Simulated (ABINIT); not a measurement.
# YSb (Fm-3m) in ABINIT: notebook

One crystal, YSb, is run at these levels: WC, BLYP+D3(BJ), PBE, PBEsol, BP86+D3; tasks: equation of state, band structure.

All numbers are computed with ABINIT 10.8.3 (patched build); they aren't measurements. Logs are shortened: lines on timing, memory, paths and dates and some standing lists are left out, and cuts for length are marked. The log counts tension as positive stress, the text compression.

### Step 1. The crystal as given

The structure is cubic, space group Fm-3m (No. 225). The conventional cell has a = 6.190 Å, b = 6.190 Å, c = 6.190 Å, α = 90.00°, β = 90.00°, γ = 90.00°. Sb (site symmetry m-3m) has 6 Y at 3.10 Å as nearest neighbours. Around Y (site symmetry m-3m) lie 6 Sb at 3.10 Å.

### Step 2. Equation of state, WC

File run.abi:

```
ndtset 7
getwfk -1
scalecart1 3*0.9795861087
scalecart2 3*0.9864848297
scalecart3 3*0.9932883884
scalecart4 3*1.0000000000
scalecart5 3*1.0066227096
scalecart6 3*1.0131594038
scalecart7 3*1.0196128224

pp_dirpath "./"
pseudos "Sb.GGA_PBE-JTH.xml, Y.GGA_PBE-JTH.xml"

acell 4.3769909755 4.3769909755 4.3769909755 Angstrom
rprim
     0.0000000000     0.7071067812     0.7071067812
     0.7071067812     0.0000000000     0.7071067812
     0.7071067812     0.7071067812     0.0000000000
ntypat 2
znucl 51 39
natom 2
typat 1 2
xred
     0.0000000000     0.0000000000     0.0000000000
     0.5000000000     0.5000000000     0.5000000000

ecut 15.0
pawecutdg 30.0

kptopt 1
ngkpt 8 8 8
nshiftk 1
shiftk 0.0 0.0 0.0

ixc 23

nband 17
occopt 3
tsmear 0.05 eV

nstep 100
tolvrs 1.0e-9

iomode 3
prtwf 1
prtden 0
prteig 0
prtebands 0
enunit 1
```

Potentials or basis: JTH PAW PBE v2.0.

Command:

```sh
$ abinit run.abi > log 2>&1
```

run.abo:

```text
.Version 10.8.3 of ABINIT
 DATASET    1 : space group Fm -3 m (#225); Bravais cF (face-center cubic)
================================================================================
 Values of the parameters that define the memory need for DATASET  1.
     intxc =       0    ionmov =       0      iscf =      17    lmnmax =      18
     lnmax =       6     mgfft =      30  mpssoang =       3    mqgrid =    3001
     natom =       2  nloc_mem =       2    nspden =       1   nspinor =       1
    nsppol =       1      nsym =      48    n1xccc =       1    ntypat =       2
    occopt =       3   xclevel =       2
       mpw =        1052          nfft =       27000          nkpt =          29
 PAW method is used; the additional fine FFT grid is defined by:
   mgfftf=        40    nfftf =     64000
================================================================================
================================================================================
[... 71 lines left out ...]
 DATASET    7 : space group Fm -3 m (#225); Bravais cF (face-center cubic)
================================================================================
 Values of the parameters that define the memory need for DATASET  7.
     intxc =       0    ionmov =       0      iscf =      17    lmnmax =      18
     lnmax =       6     mgfft =      30  mpssoang =       3    mqgrid =    3001
     natom =       2  nloc_mem =       2    nspden =       1   nspinor =       1
    nsppol =       1      nsym =      48    n1xccc =       1    ntypat =       2
    occopt =       3   xclevel =       2
       mpw =        1203          nfft =       27000          nkpt =          29
 PAW method is used; the additional fine FFT grid is defined by:
   mgfftf=        45    nfftf =     91125
================================================================================
================================================================================

--------------------------------------------------------------------------------
------------- Echo of variables that govern the present computation ------------
--------------------------------------------------------------------------------
 -outvars: echo values of preprocessed input variables --------
            acell      8.2713141993E+00  8.2713141993E+00  8.2713141993E+00 Bohr
              amu      1.21753000E+02  8.89058500E+01
             ecut      1.50000000E+01 Hartree
           enunit           1
           getwfk          -1
              ixc          23
           jdtset        1    2    3    4    5    6    7
         kptrlatt        8    0    0      0    8    0      0    0    8
          kptrlen1     6.48197159E+01
          kptrlen2     6.52762078E+01
          kptrlen3     6.57264028E+01
          kptrlen4     6.61705136E+01
          kptrlen5     6.66087417E+01
          kptrlen6     6.70412781E+01
          kptrlen7     6.74683041E+01
            natom           2
            nband          17
           ndtset           7
            ngfft          30      30      30
          ngfftdg1         40      40      40
          ngfftdg2         45      45      45
          ngfftdg3         45      45      45
          ngfftdg4         45      45      45
          ngfftdg5         45      45      45
          ngfftdg6         45      45      45
          ngfftdg7         45      45      45
             nkpt          29
            nstep         100
             nsym          48
           ntypat           2
           occopt           3
        pawecutdg      3.00000000E+01 Hartree
         pawxcdev           0
           prtden           0
        prtebands           0
           prteig           0
            rprim1     0.0000000000E+00  6.9267198023E-01  6.9267198023E-01
                       6.9267198023E-01  0.0000000000E+00  6.9267198023E-01
                       6.9267198023E-01  6.9267198023E-01  0.0000000000E+00
            rprim2     0.0000000000E+00  6.9755011263E-01  6.9755011263E-01
                       6.9755011263E-01  0.0000000000E+00  6.9755011263E-01
                       6.9755011263E-01  6.9755011263E-01  0.0000000000E+00
            rprim3     0.0000000000E+00  7.0236095512E-01  7.0236095512E-01
                       7.0236095512E-01  0.0000000000E+00  7.0236095512E-01
                       7.0236095512E-01  7.0236095512E-01  0.0000000000E+00
            rprim4     0.0000000000E+00  7.0710678120E-01  7.0710678120E-01
                       7.0710678120E-01  0.0000000000E+00  7.0710678120E-01
                       7.0710678120E-01  7.0710678120E-01  0.0000000000E+00
            rprim5     0.0000000000E+00  7.1178974407E-01  7.1178974407E-01
                       7.1178974407E-01  0.0000000000E+00  7.1178974407E-01
                       7.1178974407E-01  7.1178974407E-01  0.0000000000E+00
            rprim6     0.0000000000E+00  7.1641188486E-01  7.1641188486E-01
                       7.1641188486E-01  0.0000000000E+00  7.1641188486E-01
                       7.1641188486E-01  7.1641188486E-01  0.0000000000E+00
            rprim7     0.0000000000E+00  7.2097514092E-01  7.2097514092E-01
                       7.2097514092E-01  0.0000000000E+00  7.2097514092E-01
                       7.2097514092E-01  7.2097514092E-01  0.0000000000E+00
          spgroup         225
           tolvrs      1.00000000E-09
           tsmear      1.83746611E-03 Hartree
            typat      1  2
           useylm           1
           xangst1     0.0000000000E+00  0.0000000000E+00  0.0000000000E+00
                       3.0318190065E+00  3.0318190065E+00  3.0318190065E+00
           xangst2     0.0000000000E+00  0.0000000000E+00  0.0000000000E+00
                       3.0531705479E+00  3.0531705479E+00  3.0531705479E+00
           xangst3     0.0000000000E+00  0.0000000000E+00  0.0000000000E+00
                       3.0742275621E+00  3.0742275621E+00  3.0742275621E+00
           xangst4     0.0000000000E+00  0.0000000000E+00  0.0000000000E+00
                       3.0950000000E+00  3.0950000000E+00  3.0950000000E+00
           xangst5     0.0000000000E+00  0.0000000000E+00  0.0000000000E+00
                       3.1154972862E+00  3.1154972862E+00  3.1154972862E+00
           xangst6     0.0000000000E+00  0.0000000000E+00  0.0000000000E+00
                       3.1357283548E+00  3.1357283548E+00  3.1357283548E+00
           xangst7     0.0000000000E+00  0.0000000000E+00  0.0000000000E+00
                       3.1557016854E+00  3.1557016854E+00  3.1557016854E+00
            xcart1     0.0000000000E+00  0.0000000000E+00  0.0000000000E+00
                       5.7293075855E+00  5.7293075855E+00  5.7293075855E+00
            xcart2     0.0000000000E+00  0.0000000000E+00  0.0000000000E+00
                       5.7696561513E+00  5.7696561513E+00  5.7696561513E+00
            xcart3     0.0000000000E+00  0.0000000000E+00  0.0000000000E+00
                       5.8094481411E+00  5.8094481411E+00  5.8094481411E+00
            xcart4     0.0000000000E+00  0.0000000000E+00  0.0000000000E+00
                       5.8487023597E+00  5.8487023597E+00  5.8487023597E+00
            xcart5     0.0000000000E+00  0.0000000000E+00  0.0000000000E+00
                       5.8874366170E+00  5.8874366170E+00  5.8874366170E+00
            xcart6     0.0000000000E+00  0.0000000000E+00  0.0000000000E+00
                       5.9256677958E+00  5.9256677958E+00  5.9256677958E+00
            xcart7     0.0000000000E+00  0.0000000000E+00  0.0000000000E+00
                       5.9634119204E+00  5.9634119204E+00  5.9634119204E+00
             xred      0.0000000000E+00  0.0000000000E+00  0.0000000000E+00
                       5.0000000000E-01  5.0000000000E-01  5.0000000000E-01
            znucl       51.00000   39.00000

================================================================================

 chkinp: Checking input parameters for consistency, jdtset=   1.

 chkinp: Checking input parameters for consistency, jdtset=   2.
[... 40 lines left out ...]
 getcut: wavevector=  0.0000  0.0000  0.0000  ngfft=  40  40  40
         ecut(hartree)=     30.000   => boxcut(ratio)=   2.00224

--- Pseudopotential description ------------------------------------------------
- pspini: atom type   1  psp file is ./Sb.GGA_PBE-JTH.xml
 Pseudopotential format is: paw10
 basis_size (lnmax)=  6 (lmn_size= 18), orbitals=   0   0   1   1   2   2
 Spheres core radius: rc_sph= 2.40089151
 Shapefunction is BESSEL type: shapef(r,l)=aa(1,l)*jl(q(1,l)*r)+aa(2,l)*jl(q(2,l)*r)
 Radius for shape functions =  2.00542650
 Compensation charge density is not taken into account in XC energy/potential

- pspini: atom type   2  psp file is ./Y.GGA_PBE-JTH.xml
 Pseudopotential format is: paw10
 basis_size (lnmax)=  6 (lmn_size= 18), orbitals=   0   0   1   1   2   2
 Spheres core radius: rc_sph= 2.22006614
 Shapefunction is BESSEL type: shapef(r,l)=aa(1,l)*jl(q(1,l)*r)+aa(2,l)*jl(q(2,l)*r)
 Radius for shape functions =  1.86063522
 Compensation charge density is not taken into account in XC energy/potential

   1.05735401E+03                                ecore*ucvol(ha*bohr**3)
--------------------------------------------------------------------------------

[... 1226 lines left out ...]
-Cartesian components of stress tensor (GPa)         [Pressure= -5.1310E+00 GPa]
- sigma(1 1)=  5.13101072E+00  sigma(3 2)=  0.00000000E+00
- sigma(2 2)=  5.13101072E+00  sigma(3 1)=  0.00000000E+00
- sigma(3 3)=  5.13101072E+00  sigma(2 1)=  0.00000000E+00

== END DATASET(S) ==============================================================
================================================================================

 -outvars: echo values of variables after computation  --------
            acell      8.2713141993E+00  8.2713141993E+00  8.2713141993E+00 Bohr
           etotal1    -1.2147161707E+02
           etotal2    -1.2147197024E+02
           etotal3    -1.2147193815E+02
           etotal4    -1.2147155465E+02
           etotal5    -1.2147085969E+02
           etotal6    -1.2146988108E+02
           etotal7    -1.2146864376E+02
            fcart1    -0.0000000000E+00 -0.0000000000E+00 -0.0000000000E+00
                      -0.0000000000E+00 -0.0000000000E+00 -0.0000000000E+00
            fcart2    -0.0000000000E+00 -0.0000000000E+00 -0.0000000000E+00
                      -0.0000000000E+00 -0.0000000000E+00 -0.0000000000E+00
            fcart3    -0.0000000000E+00 -0.0000000000E+00 -0.0000000000E+00
                      -0.0000000000E+00 -0.0000000000E+00 -0.0000000000E+00
            fcart4    -0.0000000000E+00 -0.0000000000E+00 -0.0000000000E+00
                      -0.0000000000E+00 -0.0000000000E+00 -0.0000000000E+00
            fcart5    -0.0000000000E+00 -0.0000000000E+00 -0.0000000000E+00
                      -0.0000000000E+00 -0.0000000000E+00 -0.0000000000E+00
[... 38 lines left out ...]
                       0.0000000000E+00  0.0000000000E+00  0.0000000000E+00
           xangst1     0.0000000000E+00  0.0000000000E+00  0.0000000000E+00
                       3.0318190065E+00  3.0318190065E+00  3.0318190065E+00
           xangst2     0.0000000000E+00  0.0000000000E+00  0.0000000000E+00
                       3.0531705479E+00  3.0531705479E+00  3.0531705479E+00
           xangst3     0.0000000000E+00  0.0000000000E+00  0.0000000000E+00
                       3.0742275621E+00  3.0742275621E+00  3.0742275621E+00
           xangst4     0.0000000000E+00  0.0000000000E+00  0.0000000000E+00
                       3.0950000000E+00  3.0950000000E+00  3.0950000000E+00
           xangst5     0.0000000000E+00  0.0000000000E+00  0.0000000000E+00
                       3.1154972862E+00  3.1154972862E+00  3.1154972862E+00
           xangst6     0.0000000000E+00  0.0000000000E+00  0.0000000000E+00
                       3.1357283548E+00  3.1357283548E+00  3.1357283548E+00
           xangst7     0.0000000000E+00  0.0000000000E+00  0.0000000000E+00
                       3.1557016854E+00  3.1557016854E+00  3.1557016854E+00
             xred      0.0000000000E+00  0.0000000000E+00  0.0000000000E+00
                       5.0000000000E-01  5.0000000000E-01  5.0000000000E-01
 Calculation completed.
```

Run time: 1.7 min. Hardware: 1 thread of Arm Neoverse V2, shared host; peak memory 0.15 GiB.

What came out:

```
Equilibrium volume                      : 28.70 Å³/atom
Bulk modulus                            : 66 GPa
Pressure derivative of the bulk modulus : 4.0
```

Energy against volume, from the lowest point:
```
volume (Å³/atom)  energy (meV/atom)
          27.868               4.81
          28.461               0.00
          29.054               0.44
          29.647               5.65
          30.240              15.11
          30.833              28.42
          31.426              45.26
```

Caveat: the cutoff is too short for stress, so the log's stress isn't used; pressures at fixed basis lie under the slope of the energies; the PAW data sets were made with another functional, which shifts forces and pressure a little.

(Part 1 of 2 ends here.)
